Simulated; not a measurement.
## KLuC₂O₆: a run for the field gradients

```yaml
crystal:
  lattice:
    - [4.23085, -4.699962, 0.0]
    - [4.23085, 4.699962, 0.0]
    - [-2.433793, 0.0, 6.41638]
  atoms:
    - { symbol: K, position: [0.379682, 0.620318, 0.75] }
    - { symbol: K, position: [0.620318, 0.379682, 0.25] }
    - { symbol: Lu, position: [0.904521, 0.095479, 0.75] }
    - { symbol: Lu, position: [0.095479, 0.904521, 0.25] }
    - { symbol: C, position: [0.354328, 0.109478, 0.755951] }
    - { symbol: C, position: [0.645672, 0.890522, 0.244049] }
    - { symbol: C, position: [0.890522, 0.645672, 0.744049] }
    - { symbol: C, position: [0.109478, 0.354328, 0.255951] }
    - { symbol: O, position: [0.560253, 0.10472, 0.778787] }
    - { symbol: O, position: [0.439747, 0.89528, 0.221213] }
    - { symbol: O, position: [0.89528, 0.439747, 0.721213] }
    - { symbol: O, position: [0.10472, 0.560253, 0.278787] }
    - { symbol: O, position: [0.281343, 0.249887, 0.883507] }
    - { symbol: O, position: [0.718657, 0.750113, 0.116493] }
    - { symbol: O, position: [0.750113, 0.718657, 0.616493] }
    - { symbol: O, position: [0.249887, 0.281343, 0.383507] }
    - { symbol: O, position: [0.201017, 0.965319, 0.604348] }
    - { symbol: O, position: [0.798983, 0.034681, 0.395652] }
    - { symbol: O, position: [0.034681, 0.798983, 0.895652] }
    - { symbol: O, position: [0.965319, 0.201017, 0.104348] }
kpoints:
  mp_grid: { grid: [4, 4, 4] }
scf:
  occupations: { method: fermi_dirac, width: 0.02 }
  max_iter: 50
hamiltonian:
  xc: pbe
  pseudopotentials: { kind: paw }
output:
  forces: true
  stress: true
  populations: true
  efg:
    quadrupole_moments_barn: { K: 0.0603, Lu: 3.49, O: -0.02558 }
    contact_densities: true
basis:
  ecutwfc: "30 meV"
```

```sh
dft run input.yaml --threads 1 --pin off --max-ram 2560MiB --backend cpu --events-out ev --progress --plain --runs-dir out
```

Question: Does this calculation finish, and if not, why?

Answer: The program refused the input. The input holds a cutoff in the wrong unit. The program says:

```
Error: inconsistent input (basis.ecutwfc, kpoints): the smallest per-k basis holds n_pw = 0 plane waves (k-point 1, counted from 0 among those solved) but the deck needs at least 79 band(s) per channel, and no run solves more bands than the smallest per-k basis has plane waves; raise basis.ecutwfc until the smallest per-k basis, which caps the automatic band count, holds at least 79 plane waves
```

Against a sound input the change was `basis.ecutwfc`: not typed → 30 meV; `scf.max_iter`: not typed → 50.

With the sound settings the run converges and gives V_zz (10²¹ V/m²) K 0.80 (η 0.69), Lu -9.64 (η 0.73), C 2.31 (η 0.28), O9 -12.75 (η 0.97), O13 10.94 (η 0.86), O17 12.27 (η 0.56); a site carries the number of its first atom in the input. The largest force is 0.6 eV/Å, so the atoms aren't at the calculated equilibrium and relaxing them would move these values. Without spin–orbit coupling the gradients at and beside Lu can be off by some per cent, at some sites by more.
